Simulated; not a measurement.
# TaRu: straining the crystal, equal strain of all cell vectors

A series on TaRu: equal strain of all cell vectors, -6 to +6 %; the shape is held and the atoms relax. Wanted: energy, stress and any gap along the series.

Method: DFT r2SCAN, scalar-relativistic, plane waves, PAW.

2 further runs of the same task are left out: 2 set aside as unsound or not needed.

## (1) The starting structure

Symmetry: Pm-3m, No. 221, cubic system. Conventional cell: a = 3.155 Å, b = 3.155 Å, c = 3.155 Å, α = 90.00°, β = 90.00°, γ = 90.00°. Ta (site symmetry m-3m) is surrounded by 8 Ru at 2.73 Å. Ru (site symmetry m-3m) has 8 Ta at 2.73 Å as nearest neighbours.

As a file:

```cif
data_structure
_symmetry_space_group_name_H-M 'Pm-3m'
_symmetry_Int_Tables_number 221
_cell_length_a 3.1549
_cell_length_b 3.1549
_cell_length_c 3.1549
_cell_angle_alpha 90.000
_cell_angle_beta 90.000
_cell_angle_gamma 90.000
_cell_volume 31.40
loop_
_atom_site_label
_atom_site_type_symbol
_atom_site_symmetry_multiplicity
_atom_site_Wyckoff_symbol
_atom_site_fract_x
_atom_site_fract_y
_atom_site_fract_z
_atom_site_occupancy
Ta1 Ta 1 b 0.50000 0.50000 0.50000 1
Ru1 Ru 1 a 0.00000 0.00000 0.00000 1
```

It is the result of an earlier relaxation at this level (volume 15.70 Å³/atom; gap on the mesh: none (metal)).

## (2) The unstrained reference

The input, input.yaml:

```yaml
crystal:
  lattice:
    - [3.1548630354, 0.0, 0.0]
    - [0.0, 3.1548630354, 0.0]
    - [0.0, 0.0, 3.1548630354]
  atoms:
    - { symbol: Ta, position: [0.5, 0.5, 0.5] }
    - { symbol: Ru, position: [0.0, 0.0, 0.0] }
basis:
  ecutwfc: 500
kpoints:
  mp_grid: { grid: [14, 14, 14] }
hamiltonian:
  xc: r2scan
scf:
  occupations: { method: gaussian, width: 0.1 }
output:
  forces: true
  stress: true
  eigenvalues: true
```

Command:

```console
$ dft run input.yaml --threads 1 --pin off --max-ram 1331MiB --backend cpu --events-out ev --progress --plain --runs-dir out
```

Output, shortened:

```text
Warning: RAYON_NUM_THREADS=1 ignored (pool sized by the plan → 1); use --threads N
[...]
Pseudopotentials: kind: paw
Pseudopotential: Ta, paw, valence charge 13, recommended cutoff 500 eV (meta_gga), Ta.paw
Pseudopotential: Ru, paw, valence charge 16, recommended cutoff 500 eV (meta_gga), Ru.paw
Functional definition: r2SCAN
[...]
Crystal: 2 atoms, lattice volume = 31.401 Å³
Basis set: ecut = 500 eV, 799 PW (Γ), exchange–correlation on 96×96×96 points (64 copies of the dense FFT grid, shifted against one another)
Bands: 19, of which v1, the nominal top of the filled ones, is band 15 counted from 1 (14 counted from 0)
Symmetry: 48 space group operations
Space group: Pm-3m (ITA 221), of the structure as read, at distance tolerance 3.2e-5 Å
k-points: 120 of 2744
[...]
SCF iter   1: F=—  HF=-15835.639599 eV  |F-HF|=—  |Δ(HF+E_count)|=         —  Δρ=9.94e-3  dr2=1.23e-2  dr2_τ=3.24e-2  ethr=1.77e-3  ⟨swp⟩=5.2  Hψ=10291  notcnv=0
[...]
SCF iter   7: F=-15835.660034 eV  HF=-15835.660034 eV  |F-HF|=1.66e-8  |Δ(HF+E_count)|=   5.03e-7  Δρ=1.66e-5  dr2=5.79e-8  dr2_τ=1.25e-8  ethr=3.45e-10  ⟨swp⟩=5.1  Hψ=9884  notcnv=0
[...]
SCF converged after 7 iterations
Free energy (F): -15835.660034 eV
[...]
E sigma→0 (E₀):  -15835.651594 eV
Entropy (-TS):   -0.016881 eV (-8.440 meV/atom)
Fermi energy:    21.858399 eV
[...]
--- Forces (eV/Å), atoms counted from 1 ---
  atom   1  Ta     0.00000000    -0.00000000     0.00000000
  atom   2  Ru    -0.00000000     0.00000000    -0.00000000
[...]
--- Stress (GPa, compression-positive) ---
       -0.021594       0.000000       0.000000
        0.000000      -0.021594       0.000000
        0.000000       0.000000      -0.021594
  P = ⅓ Tr σ = -0.0216 GPa (-0.216 kbar)
--- Band table (eV; the first three rows and the last of 120) ---
  k-point 0: bands = ["-53.6644", "-48.7581", "-22.8615", "-22.8615", "-22.8615", "-14.4373", "-14.4373", "-14.4373", "12.3804", "15.4521", "15.4521", "19.1954", "19.1954", "19.1954", "22.9192", "22.9192", "26.0965", "26.0965", "26.0965"]
[...]
```

Wall time 9.6 s (1 thread of an Arm CPU, shared host); peak memory 0.42 GiB.

The crystal is set up in a cell of 2 atoms whose axes suit the strains; its energy is the zero of the series.

## (3) At -2.0 %

input.yaml, as its differences from that of step 2:

```diff
@@ -2,5 +2,5 @@
   lattice:
-    - [3.1548630354, 0.0, 0.0]
-    - [0.0, 3.1548630354, 0.0]
-    - [0.0, 0.0, 3.1548630354]
+    - [3.0917657747, 0.0, 0.0]
+    - [0.0, 3.0917657747, 0.0]
+    - [0.0, 0.0, 3.0917657747]
   atoms:
```

Command:

```console
$ dft run input.yaml --threads 1 --pin off --max-ram 1331MiB --backend cpu --events-out ev --progress --plain --runs-dir out
```

Output, shortened:

```text
Warning: RAYON_NUM_THREADS=1 ignored (pool sized by the plan → 1); use --threads N
[...]
Pseudopotentials: kind: paw
Pseudopotential: Ta, paw, valence charge 13, recommended cutoff 500 eV (meta_gga), Ta.paw
Pseudopotential: Ru, paw, valence charge 16, recommended cutoff 500 eV (meta_gga), Ru.paw
Functional definition: r2SCAN
[...]
Crystal: 2 atoms, lattice volume = 29.554 Å³
Basis set: ecut = 500 eV, 739 PW (Γ), exchange–correlation on 96×96×96 points (64 copies of the dense FFT grid, shifted against one another)
Bands: 19, of which v1, the nominal top of the filled ones, is band 15 counted from 1 (14 counted from 0)
Symmetry: 48 space group operations
Space group: Pm-3m (ITA 221), of the structure as read, at distance tolerance 3.1e-5 Å
k-points: 120 of 2744
[...]
SCF converged after 7 iterations
Free energy (F): -15835.559843 eV
[...]
E sigma→0 (E₀):  -15835.552137 eV
Entropy (-TS):   -0.015412 eV (-7.706 meV/atom)
Fermi energy:    23.442347 eV
[...]
--- Forces (eV/Å), atoms counted from 1 ---
  atom   1  Ta     0.00000000     0.00000000     0.00000000
  atom   2  Ru    -0.00000000     0.00000000    -0.00000000
[...]
--- Stress (GPa, compression-positive) ---
       18.358618       0.000000       0.000000
       -0.000000      18.358618       0.000000
        0.000000      -0.000000      18.358618
  P = ⅓ Tr σ = 18.3586 GPa (183.586 kbar)
--- Band table (eV; the first three rows and the last of 120) ---
  k-point 0: bands = ["-52.2113", "-47.0343", "-21.4211", "-21.4211", "-21.4211", "-12.7281", "-12.7281", "-12.7281", "13.6375", "16.4746", "16.4746", "20.5657", "20.5657", "20.5657", "24.5539", "24.5539", "28.0369", "28.0369", "28.0369"]
[...]
```

Wall time 11 s (1 thread of an Arm CPU, shared host); peak memory 0.42 GiB.

The cell is held at each strain. Atoms start from the nearest strain of the same sign that is done. Symmetry fixes all atoms here, so a single point is enough.

## (4) At +2.0 %

input.yaml, as its differences from that of step 3:

```diff
@@ -2,5 +2,5 @@
   lattice:
-    - [3.0917657747, 0.0, 0.0]
-    - [0.0, 3.0917657747, 0.0]
-    - [0.0, 0.0, 3.0917657747]
+    - [3.2179602961, 0.0, 0.0]
+    - [0.0, 3.2179602961, 0.0]
+    - [0.0, 0.0, 3.2179602961]
   atoms:
```

Command:

```console
$ dft run input.yaml --threads 1 --pin off --max-ram 1331MiB --backend cpu --events-out ev --progress --plain --runs-dir out
```

Output, shortened:

```text
Warning: RAYON_NUM_THREADS=1 ignored (pool sized by the plan → 1); use --threads N
[...]
Pseudopotentials: kind: paw
Pseudopotential: Ta, paw, valence charge 13, recommended cutoff 500 eV (meta_gga), Ta.paw
Pseudopotential: Ru, paw, valence charge 16, recommended cutoff 500 eV (meta_gga), Ru.paw
Functional definition: r2SCAN
[...]
Crystal: 2 atoms, lattice volume = 33.323 Å³
Basis set: ecut = 500 eV, 847 PW (Γ), exchange–correlation on 96×96×96 points (64 copies of the dense FFT grid, shifted against one another)
Bands: 19, of which v1, the nominal top of the filled ones, is band 15 counted from 1 (14 counted from 0)
Symmetry: 48 space group operations
Space group: Pm-3m (ITA 221), of the structure as read, at distance tolerance 3.2e-5 Å
k-points: 120 of 2744
[...]
SCF iter   1: F=—  HF=-15835.555967 eV  |F-HF|=—  |Δ(HF+E_count)|=         —  Δρ=8.05e-3  dr2=8.36e-3  dr2_τ=2.72e-2  ethr=1.77e-3  ⟨swp⟩=5.2  Hψ=9933  notcnv=0
[...]
SCF iter   9: F=-15835.571391 eV  HF=-15835.571391 eV  |F-HF|=1.86e-10  |Δ(HF+E_count)|=   4.25e-9  Δρ=2.44e-6  dr2=1.41e-9  dr2_τ=6.43e-11  ethr=3.45e-10  ⟨swp⟩=4.9  Hψ=7382  notcnv=0
[...]
SCF converged after 9 iterations
Free energy (F): -15835.571391 eV
[...]
E sigma→0 (E₀):  -15835.562538 eV
Entropy (-TS):   -0.017705 eV (-8.853 meV/atom)
Fermi energy:    20.382427 eV
[...]
--- Forces (eV/Å), atoms counted from 1 ---
  atom   1  Ta     0.00000000    -0.00000000    -0.00000000
  atom   2  Ru    -0.00000000    -0.00000000     0.00000000
[...]
--- Stress (GPa, compression-positive) ---
      -14.017796       0.000000       0.000000
        0.000000     -14.017796       0.000000
        0.000000       0.000000     -14.017796
  P = ⅓ Tr σ = -14.0178 GPa (-140.178 kbar)
--- Band table (eV; the first three rows and the last of 120) ---
  k-point 0: bands = ["-55.0200", "-50.3734", "-24.2059", "-24.2059", "-24.2059", "-16.0368", "-16.0368", "-16.0368", "11.2390", "14.4917", "14.4917", "17.9172", "17.9172", "17.9172", "21.3930", "21.3930", "24.2930", "24.2930", "24.2930"]
[...]
```

It took 11 s on 1 thread of an Arm CPU, shared host; peak memory 0.42 GiB.

## (5) At -4.0 %

input.yaml, as its differences from that of step 4:

```diff
@@ -2,5 +2,5 @@
   lattice:
-    - [3.2179602961, 0.0, 0.0]
-    - [0.0, 3.2179602961, 0.0]
-    - [0.0, 0.0, 3.2179602961]
+    - [3.028668514, 0.0, 0.0]
+    - [0.0, 3.028668514, 0.0]
+    - [0.0, 0.0, 3.028668514]
   atoms:
```

Command:

```console
$ dft run input.yaml --threads 1 --pin off --max-ram 1331MiB --backend cpu --events-out ev --progress --plain --runs-dir out
```

Output, shortened:

```text
Warning: RAYON_NUM_THREADS=1 ignored (pool sized by the plan → 1); use --threads N
[...]
Pseudopotentials: kind: paw
Pseudopotential: Ta, paw, valence charge 13, recommended cutoff 500 eV (meta_gga), Ta.paw
Pseudopotential: Ru, paw, valence charge 16, recommended cutoff 500 eV (meta_gga), Ru.paw
Functional definition: r2SCAN
[...]
Crystal: 2 atoms, lattice volume = 27.781 Å³
Basis set: ecut = 500 eV, 739 PW (Γ), exchange–correlation on 96×96×96 points (64 copies of the dense FFT grid, shifted against one another)
Bands: 19, of which v1, the nominal top of the filled ones, is band 15 counted from 1 (14 counted from 0)
Symmetry: 48 space group operations
Space group: Pm-3m (ITA 221), of the structure as read, at distance tolerance 3.0e-5 Å
k-points: 120 of 2744
[...]
SCF iter   1: F=—  HF=-15835.191645 eV  |F-HF|=—  |Δ(HF+E_count)|=         —  Δρ=1.39e-2  dr2=3.67e-2  dr2_τ=4.88e-2  ethr=1.77e-3  ⟨swp⟩=5.4  Hψ=10985  notcnv=0
[...]
SCF iter   8: F=-15835.231194 eV  HF=-15835.231194 eV  |F-HF|=2.44e-10  |Δ(HF+E_count)|=   1.63e-8  Δρ=2.28e-6  dr2=8.57e-10  dr2_τ=6.51e-11  ethr=3.45e-10  ⟨swp⟩=4.8  Hψ=8033  notcnv=0
[...]
SCF converged after 8 iterations
Free energy (F): -15835.231194 eV
[...]
E sigma→0 (E₀):  -15835.224373 eV
Entropy (-TS):   -0.013642 eV (-6.821 meV/atom)
Fermi energy:    25.146559 eV
[...]
--- Forces (eV/Å), atoms counted from 1 ---
  atom   1  Ta    -0.00000000     0.00000000     0.00000000
  atom   2  Ru    -0.00000000     0.00000000    -0.00000000
[...]
--- Stress (GPa, compression-positive) ---
       42.186549       0.000000       0.000000
        0.000000      42.186549       0.000000
        0.000000       0.000000      42.186549
  P = ⅓ Tr σ = 42.1865 GPa (421.865 kbar)
--- Band table (eV; the first three rows and the last of 120) ---
  k-point 0: bands = ["-50.6495", "-45.1977", "-19.8737", "-19.8737", "-19.8737", "-10.9032", "-10.9032", "-10.9032", "15.0265", "17.5653", "17.5653", "22.0382", "22.0382", "22.0382", "26.3073", "26.3073", "30.1258", "30.1258", "30.1258"]
[...]
```

Run time: 9.8 s. Hardware: 1 thread of an Arm CPU, shared host; peak memory 0.41 GiB.

## (6) Strain +4.0 %

input.yaml, as its differences from that of step 5:

```diff
@@ -2,5 +2,5 @@
   lattice:
-    - [3.028668514, 0.0, 0.0]
-    - [0.0, 3.028668514, 0.0]
-    - [0.0, 0.0, 3.028668514]
+    - [3.2810575568, 0.0, 0.0]
+    - [0.0, 3.2810575568, 0.0]
+    - [0.0, 0.0, 3.2810575568]
   atoms:
```

Command:

```console
$ dft run input.yaml --threads 1 --pin off --max-ram 1331MiB --backend cpu --events-out ev --progress --plain --runs-dir out
```

Output, shortened:

```text
Warning: RAYON_NUM_THREADS=1 ignored (pool sized by the plan → 1); use --threads N
[...]
Pseudopotentials: kind: paw
Pseudopotential: Ta, paw, valence charge 13, recommended cutoff 500 eV (meta_gga), Ta.paw
Pseudopotential: Ru, paw, valence charge 16, recommended cutoff 500 eV (meta_gga), Ru.paw
Functional definition: r2SCAN
[...]
Crystal: 2 atoms, lattice volume = 35.322 Å³
Basis set: ecut = 500 eV, 895 PW (Γ), exchange–correlation on 96×96×96 points (64 copies of the dense FFT grid, shifted against one another)
Bands: 19, of which v1, the nominal top of the filled ones, is band 15 counted from 1 (14 counted from 0)
Symmetry: 48 space group operations
Space group: Pm-3m (ITA 221), of the structure as read, at distance tolerance 3.3e-5 Å
k-points: 120 of 2744
[...]
SCF iter   1: F=—  HF=-15835.316293 eV  |F-HF|=—  |Δ(HF+E_count)|=         —  Δρ=8.06e-3  dr2=2.33e-2  dr2_τ=2.38e-2  ethr=1.77e-3  ⟨swp⟩=5.0  Hψ=9649  notcnv=0
[...]
SCF iter   8: F=-15835.327442 eV  HF=-15835.327442 eV  |F-HF|=4.31e-9  |Δ(HF+E_count)|=   8.44e-9  Δρ=7.20e-6  dr2=7.80e-9  dr2_τ=2.35e-9  ethr=3.45e-10  ⟨swp⟩=4.6  Hψ=7245  notcnv=0
[...]
SCF converged after 8 iterations
Free energy (F): -15835.327442 eV
[...]
E sigma→0 (E₀):  -15835.317891 eV
Entropy (-TS):   -0.019101 eV (-9.551 meV/atom)
Fermi energy:    19.009321 eV
[...]
--- Forces (eV/Å), atoms counted from 1 ---
  atom   1  Ta     0.00000000     0.00000000     0.00000000
  atom   2  Ru    -0.00000000     0.00000000     0.00000000
[...]
--- Stress (GPa, compression-positive) ---
      -24.493670       0.000000       0.000000
        0.000000     -24.493670       0.000000
        0.000000      -0.000000     -24.493670
  P = ⅓ Tr σ = -24.4937 GPa (-244.937 kbar)
--- Band table (eV; the first three rows and the last of 120) ---
  k-point 0: bands = ["-56.2813", "-51.8838", "-25.4581", "-25.4581", "-25.4581", "-17.5319", "-17.5319", "-17.5319", "10.2000", "13.5896", "13.5896", "16.7254", "16.7254", "16.7254", "19.9689", "19.9689", "22.6165", "22.6165", "22.6165"]
[...]
```

Run time: 11 s. Hardware: 1 thread of an Arm CPU, shared host; peak memory 0.42 GiB.

## (7) The cell strained by -6.0 %

input.yaml, as its differences from that of step 6:

```diff
@@ -2,5 +2,5 @@
   lattice:
-    - [3.2810575568, 0.0, 0.0]
-    - [0.0, 3.2810575568, 0.0]
-    - [0.0, 0.0, 3.2810575568]
+    - [2.9655712533, 0.0, 0.0]
+    - [0.0, 2.9655712533, 0.0]
+    - [0.0, 0.0, 2.9655712533]
   atoms:
```

Command:

```console
$ dft run input.yaml --threads 1 --pin off --max-ram 1331MiB --backend cpu --events-out ev --progress --plain --runs-dir out
```

Output, shortened:

```text
Warning: RAYON_NUM_THREADS=1 ignored (pool sized by the plan → 1); use --threads N
[...]
Pseudopotentials: kind: paw
Pseudopotential: Ta, paw, valence charge 13, recommended cutoff 500 eV (meta_gga), Ta.paw
Pseudopotential: Ru, paw, valence charge 16, recommended cutoff 500 eV (meta_gga), Ru.paw
Functional definition: r2SCAN
[...]
Crystal: 2 atoms, lattice volume = 26.081 Å³
Basis set: ecut = 500 eV, 691 PW (Γ), exchange–correlation on 96×96×96 points (64 copies of the dense FFT grid, shifted against one another)
Bands: 19, of which v1, the nominal top of the filled ones, is band 15 counted from 1 (14 counted from 0)
Symmetry: 48 space group operations
Space group: Pm-3m (ITA 221), of the structure as read, at distance tolerance 3.0e-5 Å
k-points: 120 of 2744
[...]
SCF iter   1: F=—  HF=-15834.574676 eV  |F-HF|=—  |Δ(HF+E_count)|=         —  Δρ=1.40e-2  dr2=3.94e-2  dr2_τ=6.17e-2  ethr=1.77e-3  ⟨swp⟩=5.2  Hψ=10900  notcnv=0
[...]
SCF iter   8: F=-15834.628151 eV  HF=-15834.628151 eV  |F-HF|=7.59e-10  |Δ(HF+E_count)|=   1.47e-8  Δρ=2.28e-6  dr2=1.12e-9  dr2_τ=2.60e-10  ethr=3.45e-10  ⟨swp⟩=4.9  Hψ=7502  notcnv=0
[...]
SCF converged after 8 iterations
Free energy (F): -15834.628151 eV
[...]
E sigma→0 (E₀):  -15834.622686 eV
Entropy (-TS):   -0.010930 eV (-5.465 meV/atom)
Fermi energy:    26.976314 eV
[...]
--- Forces (eV/Å), atoms counted from 1 ---
  atom   1  Ta     0.00000000    -0.00000000     0.00000000
  atom   2  Ru    -0.00000000     0.00000000    -0.00000000
[...]
--- Stress (GPa, compression-positive) ---
       73.037404      -0.000000       0.000000
        0.000000      73.037404       0.000000
        0.000000       0.000000      73.037404
  P = ⅓ Tr σ = 73.0374 GPa (730.374 kbar)
--- Band table (eV; the first three rows and the last of 120) ---
  k-point 0: bands = ["-48.9735", "-43.2478", "-18.2128", "-18.2128", "-18.2128", "-8.9585", "-8.9585", "-8.9585", "16.5651", "18.7297", "18.7297", "23.6207", "23.6207", "23.6207", "28.1879", "28.1879", "32.3739", "32.3739", "32.3739"]
[...]
```

It took 9.2 s on 1 thread of an Arm CPU, shared host; peak memory 0.41 GiB.

## (8) The cell strained by +6.0 %

input.yaml, as its differences from that of step 7:

```diff
@@ -2,5 +2,5 @@
   lattice:
-    - [2.9655712533, 0.0, 0.0]
-    - [0.0, 2.9655712533, 0.0]
-    - [0.0, 0.0, 2.9655712533]
+    - [3.3441548176, 0.0, 0.0]
+    - [0.0, 3.3441548176, 0.0]
+    - [0.0, 0.0, 3.3441548176]
   atoms:
```

Command:

```console
$ dft run input.yaml --threads 1 --pin off --max-ram 1331MiB --backend cpu --events-out ev --progress --plain --runs-dir out
```

Output, shortened:

```text
Warning: RAYON_NUM_THREADS=1 ignored (pool sized by the plan → 1); use --threads N
[...]
Pseudopotentials: kind: paw
Pseudopotential: Ta, paw, valence charge 13, recommended cutoff 500 eV (meta_gga), Ta.paw
Pseudopotential: Ru, paw, valence charge 16, recommended cutoff 500 eV (meta_gga), Ru.paw
Functional definition: r2SCAN
[...]
Crystal: 2 atoms, lattice volume = 37.399 Å³
Basis set: ecut = 500 eV, 949 PW (Γ), exchange–correlation on 100×100×100 points (64 copies of the dense FFT grid, shifted against one another)
Bands: 19, of which v1, the nominal top of the filled ones, is band 15 counted from 1 (14 counted from 0)
Symmetry: 48 space group operations
Space group: Pm-3m (ITA 221), of the structure as read, at distance tolerance 3.3e-5 Å
k-points: 120 of 2744
[...]
SCF iter   1: F=—  HF=-15834.950705 eV  |F-HF|=—  |Δ(HF+E_count)|=         —  Δρ=9.95e-3  dr2=6.03e-2  dr2_τ=2.18e-2  ethr=1.77e-3  ⟨swp⟩=4.9  Hψ=9429  notcnv=0
[...]
SCF iter   7: F=-15834.957417 eV  HF=-15834.957417 eV  |F-HF|=2.62e-10  |Δ(HF+E_count)|=   6.08e-7  Δρ=1.04e-5  dr2=1.71e-8  dr2_τ=1.24e-9  ethr=3.45e-10  ⟨swp⟩=3.7  Hψ=9940  notcnv=0
[...]
SCF converged after 7 iterations
Free energy (F): -15834.957417 eV
[...]
E sigma→0 (E₀):  -15834.946894 eV
Entropy (-TS):   -0.021046 eV (-10.523 meV/atom)
Fermi energy:    17.730582 eV
[...]
--- Forces (eV/Å), atoms counted from 1 ---
  atom   1  Ta     0.00000000    -0.00000000     0.00000000
  atom   2  Ru    -0.00000000     0.00000000    -0.00000000
[...]
--- Stress (GPa, compression-positive) ---
      -32.113338       0.000000      -0.000000
       -0.000000     -32.113338       0.000000
        0.000000       0.000000     -32.113338
  P = ⅓ Tr σ = -32.1133 GPa (-321.133 kbar)
--- Band table (eV; the first three rows and the last of 120) ---
  k-point 0: bands = ["-57.4561", "-53.2968", "-26.6257", "-26.6257", "-26.6257", "-18.9307", "-18.9307", "-18.9307", "9.2513", "12.7415", "12.7415", "15.6127", "15.6127", "15.6127", "18.6390", "18.6390", "21.0558", "21.0558", "21.0558"]
[...]
```

Run time: 13 s. Hardware: 1 thread of an Arm CPU, shared host; peak memory 0.44 GiB.

## (9) Energy and stress against strain (a metal throughout)

| strain (%) | ΔE (meV/atom) | a (Å) | b (Å) | c (Å) | σxx | σyy | σzz |
| --- | --- | --- | --- | --- | --- | --- | --- |
| -6.0 | 514.5 | 2.966 | 2.966 | 2.966 | 73.04 | 73.04 | 73.04 |
| -4.0 | 213.6 | 3.029 | 3.029 | 3.029 | 42.19 | 42.19 | 42.19 |
| -2.0 | 49.7 | 3.092 | 3.092 | 3.092 | 18.36 | 18.36 | 18.36 |
| +0.0 | 0.0 | 3.155 | 3.155 | 3.155 | -0.02 | -0.02 | -0.02 |
| +2.0 | 44.5 | 3.218 | 3.218 | 3.218 | -14.02 | -14.02 | -14.02 |
| +4.0 | 166.9 | 3.281 | 3.281 | 3.281 | -24.49 | -24.49 | -24.49 |
| +6.0 | 352.4 | 3.344 | 3.344 | 3.344 | -32.11 | -32.11 | -32.11 |

ΔE is over the unstrained cell. Stress in GPa, positive in compression, on the Cartesian axes of the input. 

## (10) Results

| quantity | value |
| --- | --- |
| largest energy cost | 514.5 meV/atom at -6.0 % |
| (1/V) d²E/dε² at zero strain, cubic fit | 2461 GPa |

What this shows: The curvature of the energy, 2461 GPa, is nine times the bulk modulus at fixed shape. Compression by 6 % costs 514.5 meV/atom and stretching 352.4. The runs treat Ta without spin-orbit coupling.
